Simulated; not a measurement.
The following input was run with an electronic-structure code.

```yaml
crystal:
  lattice:
    - [2.99840615, -2.56206045, -0.036594625]
    - [3.02569235, 2.59351545, 0.013935375]
    - [-0.02090097, 0.05373, 5.53547952]
  atoms:
    - { symbol: H, position: [0.9190553379, 0.1036399411, 0.8416005956] }
    - { symbol: H, position: [0.0976903703, 0.9130701447, 0.3272399032] }
    - { symbol: Cl, position: [0.7215044936, 0.2322980815, 0.0013623674] }
    - { symbol: Cl, position: [0.2617480815, 0.7509901159, 0.4897971338] }
basis:
  ecutwfc: 420
kpoints:
  mp_grid: { grid: [6, 6, 4] }
hamiltonian:
  xc: pbe
scf:
  occupations: { method: gaussian, width: 0.02 }
output:
  forces: true
  stress: true
  eigenvalues: true
```

Command:
```bash
dft run input.yaml --threads 1 --pin off --max-ram 1331MiB --backend cpu --events-out ev --progress --plain --runs-dir out
```

The calculation used an electronic-structure code, DFT PBE, scalar-relativistic, plane waves, PAW.

From the run's log, abridged:

```
Pseudopotentials: kind: paw
Pseudopotential: H, paw, valence charge 1, recommended cutoff 420 eV (normal)
Pseudopotential: Cl, paw, valence charge 7, recommended cutoff 420 eV (normal)
Functional definition: PBE
Crystal: 4 atoms, lattice volume = 85.948 Å³
Basis set: ecut = 420 eV, 1693 PW (Γ), exchange–correlation on 54×54×80 points (8 copies of the dense FFT grid, shifted against one another)
Bands: 12, of which v1, the nominal top of the filled ones, is band 8 counted from 1 (7 counted from 0)
Symmetry: 1 space group operations
Space group: P1 (ITA 1), of the structure as read, at distance tolerance 4.4e-5 Å
k-points: 76 of 144 (time reversal used)
Initial density: superposition of atomic densities (neutral atoms: chi_scale 0, normalization atom), corrected by the library's trained network
Initial wavefunctions: pseudopotential atomic-orbital guess
Functional: x = pbe(κ = 0.804, μ = 0.21951497), c = pbe(β = 0.06672455)
SCF iter   1: F=—  HF=-2192.557410 eV  |F-HF|=—  |Δ(HF+E_count)|=         —  Δρ=1.37e-3  dr2=5.98e-4  ethr=1.77e-3  ⟨swp⟩=7.1  Hψ=6875  notcnv=0
SCF iter   2: F=—  HF=-2192.555249 eV  |F-HF|=—  |Δ(HF+E_count)|=   2.16e-3  Δρ=6.62e-4  dr2=9.74e-5  ethr=3.74e-6  ⟨swp⟩=2.0  Hψ=2287  notcnv=0
SCF iter   3: F=—  HF=-2192.555373 eV  |F-HF|=—  |Δ(HF+E_count)|=   1.24e-4  Δρ=1.63e-4  dr2=1.28e-5  ethr=6.09e-7  ⟨swp⟩=2.0  Hψ=1707  notcnv=0
SCF iter   4: F=—  HF=-2192.555379 eV  |F-HF|=—  |Δ(HF+E_count)|=   5.94e-6  Δρ=4.78e-5  dr2=6.44e-7  ethr=7.97e-8  ⟨swp⟩=2.0  Hψ=1368  notcnv=0
SCF iter   5: F=-2192.555380 eV  HF=-2192.555380 eV  |F-HF|=1.34e-8  |Δ(HF+E_count)|=   1.01e-6  Δρ=9.71e-6  dr2=4.28e-8  ethr=4.03e-9  ⟨swp⟩=2.0  Hψ=1426  notcnv=0
SCF iter   6: F=-2192.555380 eV  HF=-2192.555380 eV  |F-HF|=8.09e-10  |Δ(HF+E_count)|=   2.30e-8  Δρ=1.99e-6  dr2=2.81e-9  ethr=2.67e-10  ⟨swp⟩=3.0  Hψ=3696  notcnv=0
SCF 1 converged in 6 iterations: F = -2192.555380 eV  dr2 = 2.81e-9
SCF converged after 6 iterations
Free energy (F): -2192.555380 eV
Harris-Foulkes:  -2192.555380 eV  (|F-HF|=8.09e-10)
Internal energy: -2192.555380 eV  (E = F + TS)
E sigma→0 (E₀):  -2192.555380 eV
Fermi energy:    0.740395 eV
--- Per-component energies (eV) ---
  E_band       = -112.903008
  E_kinetic    = 349.045102
  E_local      = -681.718440  (includes V_loc(G=0)·N_el)
  E_nonlocal   = 60.969055
  E_hartree    = 209.819158
  E_xc         = -231.051723
  E_vxc        = -265.542959  (∫ρ·V_xc dr)
  E_paw        = -1319.906256  (= ΣΔE_a)
  E_vpaw       = 4.707981  (= ΣTr[D̂ρ^β])
  E_aug_tail   = -0.002262  (compensation charges beyond the density's cutoff)
  E_ewald      = -579.710015
  E_smearing   =  0.000000  (= −TS)
--- Forces (eV/Å), atoms counted from 1 ---
  atom   1  H      0.22805381    -1.11088589    -1.20105415
  atom   2  H     -0.02402205     1.96959183    -2.07188170
  atom   3  Cl    -0.19897032     1.03167461     1.14584240
  atom   4  Cl    -0.00506178    -1.89037154     2.12707795
--- Stress (GPa, compression-positive) ---
        0.700187      -0.371491      -0.432992
       -0.371491       5.029491      -1.539594
       -0.432992      -1.539594       5.660739
  P = ⅓ Tr σ = 3.7968 GPa (37.968 kbar)
--- Band table (eV; the first three rows and the last of 76) ---
  k-point 0: bands = ["-16.3720", "-15.9370", "-6.7998", "-6.2344", "-2.7433", "-2.5353", "-2.4334", "-2.1520", "3.6328", "5.6647", "6.1824", "7.5406"]
  k-point 1: bands = ["-16.3135", "-16.0023", "-6.6972", "-6.2915", "-2.7958", "-2.6359", "-2.4256", "-2.1981", "4.2225", "6.0029", "6.2951", "7.7128"]
  k-point 2: bands = ["-16.1962", "-16.1264", "-6.4884", "-6.4547", "-2.8566", "-2.7452", "-2.3617", "-2.2741", "5.3208", "5.7219", "6.9746", "7.1095"]
  k-point 75: bands = ["-16.0462", "-15.9934", "-6.5891", "-6.5526", "-3.2251", "-3.1650", "-2.9899", "-2.9201", "5.4758", "5.9084", "7.4654", "7.6353"]
```

Self-consistency was reached.

The cell holds molecules, and where no dispersion correction was added their binding is poorly described.

Cost: the PBE single point behind this (4 atoms in its input) took 7.6 s on one thread (processor not recorded). The program was a development build.
